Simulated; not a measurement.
# Run times of several calculations on MgF2 with an F vacancy

MgF2 with an F vacancy, neutral cell. Cell: 23 atoms, space group R3, a = 7.089 Å, b = 7.089 Å, c = 7.089 Å, α = 60.00°, β = 60.00°, γ = 60.00°.

All runs are DFT with the program on 1 thread of Arm Neoverse V1 (aarch64; 8 cores open to the job, memory cap 3.0 GiB, no GPU), a shared host.

(1) Rank the runs by wall time, shortest first.
A. single point at relaxed positions, r2SCAN, collinear spin, 500 eV, 3×3×3 k-points, smearing 0.01 eV
B. relaxation of the ions, PBE, collinear spin, 420 eV, 3×3×3 k-points, smearing 0.01 eV
C. single point, PBE, collinear spin, 420 eV, 3×3×3 k-points, smearing 0.01 eV

Results:

(1) C (71 s, 0.67 GiB), B (2.5 min, 0.81 GiB), A (4.2 min, 1.2 GiB).
